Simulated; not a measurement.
The cell is COD entry 2310893, as deposited and not checked against the literature; nothing was relaxed.

An input for YRh and the output that it gave: DFT, PBE, all-electron PAW with datasets made for the crystal, scalar-relativistic.

```yaml
crystal:
  lattice:
    - [3.407, 0.0, 0.0]
    - [0.0, 3.407, 0.0]
    - [0.0, 0.0, 3.407]
  atoms:
    - { symbol: "Y", position: [0.5, 0.5, 0.5] }
    - { symbol: Rh, position: [0.0, 0.0, 0.0] }
kpoints:
  mp_grid: { grid: [11, 11, 11] }
  band_path:
    path:
      - [0.0, 0.0, 0.0]
      - [0.0, 0.5, 0.0]
      - [0.5, 0.5, 0.0]
      - [0.0, 0.0, 0.0]
      - [0.5, 0.5, 0.5]
      - [0.0, 0.5, 0.0]
      - [0.5, 0.5, 0.5]
      - [0.5, 0.5, 0.0]
    npoints: 8
scf:
  occupations: { method: fermi_dirac, width: 0.08 }
hamiltonian:
  xc: pbe
  pseudopotentials: { kind: all_electron, datasets: crystal }
output:
  forces: true
  stress: true
  eigenvalues: true
  efg: { contact_densities: true }
```

Output:

```
hamiltonian.pseudopotentials.datasets: crystal makes datasets for this crystal and solves the spheres of its atoms anew in each pass: cutoff 240.0 eV, the density's 960.0 eV; for an error of 0.50 meV an atom under PBE, 1.0 meV for the cell; an energy difference from a run of another recipe may be off by several times the error for the cell, under r2SCAN by more, where some 0.1 meV an atom stays at smaller errors; Y in spheres of 1.376 Å, 11 of its electrons in bands; Rh in spheres of 1.376 Å, 17 of its electrons in bands
band count auto-derived: 21 (N_el = 28.0; filled up to band 14; 18 by the electrons, moments and atoms)
Y, Rh: output.efg is read without spin–orbit coupling, which moves field gradients at and beside such atoms by some per cent and up to a factor of two; PAW files take it under magnetization.noncollinear and magnetization.spin_orbit
Engine: dft
Pseudopotentials: kind: all_electron
Pseudopotential: Y, paw, valence charge 11, recommended cutoff 240 eV (normal), Koelling and Harmon's equation, gaussian nucleus
Pseudopotential: Rh, paw, valence charge 17, recommended cutoff 240 eV (normal), Koelling and Harmon's equation, gaussian nucleus
Functional definition: PBE
  parameter kappa = 0.804
  parameter beta = 0.06672455060314922
  exchange = pbe_x(kappa = kappa, mu = beta*pi^2/3)
  correlation = pbe_c(beta = beta)
Crystal: 2 atoms, lattice volume = 39.547 Å³
Basis set: ecut = 240 eV, 341 PW (Γ), exchange–correlation on 36×36×36 points (8 copies of the dense FFT grid, shifted against one another)
Bands: 21, of which v1, the nominal top of the filled ones, is band 14 counted from 1 (13 counted from 0)
Symmetry: 48 space group operations
Space group: Pm-3m (ITA 221), of the structure as read, at distance tolerance 3.4e-5 Å
k-points: 56 of 1331
Non-local potential: Y, projectors of the file, l = 0: 2, l = 1: 2, l = 2: 2
Non-local potential: Rh, projectors of the file, l = 0: 3, l = 1: 2, l = 2: 2
PAW form: soft (Blöchl's): semilocal exchange-correlation on the pseudo side does not see the compensation charge
PAW one-centre angular grid: Y, 590 points (default); XC on its mesh's 1893 points in the sphere
PAW one-centre angular grid: Rh, 590 points (default); XC on its mesh's 1879 points in the sphere
Initial density: superposition of atomic densities (neutral atoms: chi_scale 0, normalization atom)
Initial wavefunctions: pseudopotential atomic-orbital guess
Functional: x = pbe(κ = 0.804, μ = 0.2195149727645171), c = pbe(β = 0.06672455060314922)
iter 1 solved again at ethr=1.04e-2 eV; its pass at ethr=1.00e-1 eV (dr2=2.91e0 eV) is discarded
SCF iter   1: F=—  HF=-222308.731993 eV  |F-HF|=—  |Δ(HF+E_count)|=         —  Δρ=8.32e-2  dr2=2.99e0  ethr=1.04e-2  ⟨swp⟩=2.1  Hψ=6034  notcnv=0
preconditioner: auto → none  [insulator: Δε(μ)=0.191 eV  Ē_g=13.554 eV  σ=0.080 eV  W_gap=0.53  n_scr=6 (ndim 8)  ℏωp=25.1 eV  f_vac=0.000  D(μ)=0.61/eV (n_scr^D=0)  ε∞_Penn≈4.4]
SCF iter   2: F=—  HF=-222309.816635 eV  |F-HF|=—  |Δ(HF+E_count)|=    1.08e0  Δρ=1.27e-1  dr2=9.89e0  ethr=1.04e-2  ⟨swp⟩=3.1  Hψ=2982  notcnv=0  defer=1  recentre
SCF iter   3: F=—  HF=-222308.337288 eV  |F-HF|=—  |Δ(HF+E_count)|=    1.48e0  Δρ=3.06e-2  dr2=3.49e-1  ethr=1.04e-2  ⟨swp⟩=3.0  Hψ=2979  notcnv=0
iter 4 solved again at ethr=6.30e-5 eV; its pass at ethr=1.25e-3 eV (dr2=1.76e-2 eV) is discarded
SCF iter   4: F=—  HF=-222308.288922 eV  |F-HF|=—  |Δ(HF+E_count)|=   4.84e-2  Δρ=5.45e-3  dr2=1.75e-2  ethr=6.30e-5  ⟨swp⟩=2.0  Hψ=5366  notcnv=0
SCF iter   5: F=—  HF=-222308.289195 eV  |F-HF|=—  |Δ(HF+E_count)|=   2.73e-4  Δρ=5.56e-3  dr2=2.13e-2  ethr=6.26e-5  ⟨swp⟩=3.0  Hψ=2576  notcnv=0
SCF iter   6: F=—  HF=-222308.287589 eV  |F-HF|=—  |Δ(HF+E_count)|=   1.61e-3  Δρ=3.37e-3  dr2=7.52e-3  ethr=6.26e-5  ⟨swp⟩=2.0  Hψ=1985  notcnv=0
SCF iter   7: F=—  HF=-222308.288830 eV  |F-HF|=—  |Δ(HF+E_count)|=   1.24e-3  Δρ=7.77e-4  dr2=3.36e-4  ethr=2.69e-5  ⟨swp⟩=2.0  Hψ=1992  notcnv=0
SCF iter   8: F=—  HF=-222308.288803 eV  |F-HF|=—  |Δ(HF+E_count)|=   2.71e-5  Δρ=1.16e-4  dr2=5.11e-6  ethr=1.20e-6  ⟨swp⟩=2.1  Hψ=2684  notcnv=0
SCF iter   9: F=-222308.288803 eV  HF=-222308.288803 eV  |F-HF|=6.43e-9  |Δ(HF+E_count)|=   3.97e-7  Δρ=9.12e-6  dr2=2.78e-8  ethr=1.83e-8  ⟨swp⟩=2.9  Hψ=2093  notcnv=0
SCF 1 converged in 9 iterations: F = -222308.288810 eV  dr2 = 2.78e-8
  Residual-converged pass: ⟨swp⟩=4.0  Hψ=3039  notcnv=0  max |occ|·‖R‖ = 5.1e-6 eV (tolerance 5.3e-6 eV)  dr2=2.64e-8  dr2_onsite=6.40e-9  max |Δocc| = 4.4e-9
  greatest PAW one-centre occupation: 0.999 electrons in one spin orbital (limit 2), on the Rh atom at site 1 (counted from 0), in its partial waves of l = 1
NSCF: frozen V_eff on 57 k-points
SCF converged after 9 iterations
Free energy (F): -222308.288810 eV
Harris-Foulkes:  -222308.288810 eV  (|F-HF|=6.43e-9)
Internal energy: -222308.274391 eV  (E = F + TS)
E sigma→0 (E₀):  -222308.281600 eV
Entropy (-TS):   -0.014419 eV (-7.210 meV/atom)
Past the cutoff: the bands carry plane waves up to 1.75 times it, of which those up to 1.5 times it add -0.000459 eV an atom, each by itself; the spheres take 0.000473 eV an atom off the energy for waves past 1.75 times it
By the cutoff:   a pressure is off by up to 0.009 GPa (1.2 times the spheres' own share and the shells' term, over an atom's volume, and 0.004 GPa: a bound that held against runs at twice the plane waves)
Past the cutoffs: a stress includes 0.0028 GPa for waves and charges beyond them, in addition to the slope of what the spheres take
In the spheres:  the bands' charges fall short by 3.6e-6 e at most (sound up to 1e-3)
Fermi energy:    17.637647 eV
--- Per-component energies (eV) ---
  The terms above E_closure are by the made datasets' own strengths, without shells solved beside the bands.
--- Forces (eV/Å), atoms counted from 1 ---
  atom   1  Y      0.00000000     0.00000000    -0.00000000
  atom   2  Rh    -0.00000000     0.00000000    -0.00000000
  max |Σ_I F_I| component: 1.34e-29 eV/Å
--- Stress (GPa, compression-positive) ---
        2.669352      -0.000000       0.000000
        0.000000       2.669352       0.000000
        0.000000       0.000000       2.669352
  P = ⅓ Tr σ = 2.6694 GPa (26.694 kbar)
--- PAW observables at the nuclei: V_zz in 10²¹ V/m², potentials from the cell's mean, atoms counted from 1 ---
  atom   1  Y  V_zz =    +0.000000   η = 0.0000   by run symmetry: forbidden
            electrostatic potential = -5721.876141 V   contact ρ = 443978.726978 e/Å³
  atom   2  Rh V_zz =    +0.000000   η = 0.0000   by run symmetry: forbidden
            electrostatic potential = -7023.444609 V   contact ρ = 789921.947014 e/Å³
--- Band table (eV; the first three rows and the last of 56) ---
  k-point 0: bands = ["-60.3652", "-28.2723", "-28.2723", "-28.2723", "-24.5153", "-4.3349", "-4.3349", "-4.3349", "11.7675", "13.7424", "13.7424", "15.9673", "15.9673", "15.9673", "19.8572", "19.8572", "23.5406", "23.5406", "23.5406"]
  k-point 1: bands = ["-60.3651", "-28.2753", "-28.2721", "-28.2721", "-24.5108", "-4.3812", "-4.3324", "-4.3324", "11.9258", "13.8023", "13.8476", "15.9516", "15.9516", "15.9918", "19.7278", "19.9006", "22.8795", "22.8795", "23.4726"]
  k-point 2: bands = ["-60.3648", "-28.2834", "-28.2715", "-28.2715", "-24.4990", "-4.5034", "-4.3260", "-4.3260", "12.3791", "13.9741", "14.1332", "15.9130", "15.9130", "16.0592", "19.3730", "19.9407", "21.8601", "21.8601", "23.2907"]
  k-point 55: bands = ["-60.3612", "-28.2962", "-28.2961", "-28.2961", "-24.3903", "-4.7411", "-4.7411", "-4.7399", "15.0966", "15.1986", "15.1986", "16.4062", "16.4062", "16.5894", "17.3131", "17.3131", "22.9399", "24.1122", "24.1122"]
```

Time and hardware: the run behind this (2 atoms in its input) took 13 s of wall time on one thread (processor not recorded). The program was a development build.
